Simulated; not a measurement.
## Y on a Ga site in GaAs

All numbers are calculated (PBE, no spin polarisation, no spin-orbit coupling; PAW set soft_2, 420 eV, k-mesh 3×3×3), not measured.

The relaxed host crystal (Kohn–Sham gap 0.16 eV on this mesh):

```
Ga As
1.0
     0.00000    2.87299    2.87299
     2.87299    0.00000    2.87299
     2.87299    2.87299    0.00000
Ga As
1 1
Direct
  0.00000 0.00000 0.00000
  0.25000 0.25000 0.25000
```

Supercell of 32 atoms, rows of the matrix [[1,1,-3],[1,1,1],[1,-3,1]] times the cell vectors; Y on a Ga site at (0.000, 0.000, 0.000) in fractions of the cell above. Atoms are relaxed at the host's cell.

Distances from the Y atom (Å), by shell of the perfect crystal:

| shell | perfect crystal | relaxed, charge 0 |
| --- | --- | --- |
| 4 As | 2.49 | 2.73 |

```
charge  gap of the cell on the mesh (eV)
     0                              0.45
```

Formation energy of the neutral defect: -0.30 eV, taking atoms from and to the elements' standard states (no corrections for gases), so it belongs to those chemical potentials alone.

A negative value doesn't mean that the atoms enter by themselves: with the elements as reservoirs, compounds of them would form first.

Relaxed cell at charge 0:

```
GaAs Y_Ga charge 0
1.0
    -5.7460   -5.7460    5.7460
     5.7460    5.7460    5.7460
    -5.7460    5.7460   -5.7460
Y Ga As
1 15 16
Direct
  0.2500 0.5000 0.2500
  0.5048 0.5000 0.9972
  0.2500 0.7548 0.9972
  0.7500 0.5000 0.7500
  0.5028 0.7528 0.7576
  0.2500 0.0000 0.7500
  0.9972 0.5000 0.5048
  0.7576 0.7528 0.5028
  0.5028 0.0076 0.5028
  0.2500 0.2472 0.5048
  0.9972 0.7548 0.2500
  0.7500 0.0000 0.2500
  0.5048 0.2472 0.2500
  0.9952 0.9924 0.9952
  0.7424 0.2452 0.9952
  0.9952 0.2452 0.7424
  0.9760 0.2260 0.9760
  0.2500 0.2484 0.7528
  0.9984 0.5000 0.7528
  0.5016 0.2544 0.5016
  0.2500 0.5000 0.5240
  0.0044 0.7516 0.5016
  0.7528 0.2484 0.2500
  0.5240 0.5000 0.2500
  0.2500 0.7740 0.2500
  0.9984 0.0028 0.2500
  0.7528 0.5000 0.9984
  0.5016 0.7516 0.0044
  0.2500 0.0028 0.9984
  0.7472 0.7456 0.7472
  0.4956 0.9972 0.7472
  0.7472 0.9972 0.4956
```

Caveats: small supercell, so energies and levels can be off by tenths of an eV; the atoms kept the symmetry of the start, so a distorted state could lie lower.

Wall-clock times, where recorded: PBE cell relaxation (2 atoms), 2 s; PBE single point (32 atoms), 22 s; PBE relaxation (32 atoms), 99 s. They ran on 8 threads of Arm Neoverse V1. Launch command: `dft run input.yaml --threads 8 --pin off --max-ram 16384MiB --backend cpu --events-out ev --progress --plain --runs-dir out`. This isn't a like-for-like benchmark. The machines were shared with other jobs. The program was a development build.
